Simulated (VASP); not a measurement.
The system is LaTe.

```
La Te
1.0
     0.00000    3.21800    3.21800
     3.21800    0.00000    3.21800
     3.21800    3.21800    0.00000
La Te
1 1
Cartesian
  0.0000 0.0000 0.0000
  3.2180 3.2180 3.2180
```

* Program: VASP 6.6.1
* Task: relaxation of cell and atoms
* Functional: PBEsol
* Dispersion: D4
* Potentials or basis: VASP PAW PBE potentials, release 64 (La, Te)
* Cutoff: 600 eV
* k mesh: 7 × 7 × 7
* Occupations: fermi-dirac, width 0.05 eV
* Spin: no spin polarisation

At the start: pressure -2.4 GPa; volume 33.32 Å³/atom.

**Question.** How do energy, volume and symmetry change on relaxing?

**Answer.** Over 3 steps the energy falls by 10.3 meV/atom and the volume is 32.00 Å³/atom (-4.0 %); space group Fm-3m (No. 225, to 0.05 Å).

The path:
```csv
step,energy change (eV),largest force (eV/Å),pressure (GPa),volume (Å³)
1,0.0000,0.0000,-2.40,66.65
2,-0.0066,0.0000,2.27,61.95
3,-0.0206,0.0000,0.00,64.01
```

Final structure:
```
CELL_PARAMETERS angstrom
0.00000 3.17492 3.17492
3.17492 0.00000 3.17492
3.17492 3.17492 0.00000
ATOMIC_POSITIONS crystal
La 0.00000 0.00000 0.00000
Te 0.50000 0.50000 0.50000
```

Caveat: the PAW data sets were made with another functional, which shifts forces and pressure a little; pairwise dispersion overbinds metals, which lowers pressure and volume.

The PBEsol+D4 cell relaxation behind this (2 atoms in its input) took 53 s of wall time on one MPI rank of AMD EPYC 9R45 (Zen 5). Command: `mpirun -np 1 vasp_std > vasp.out`. The host was shared, so the time is rough.
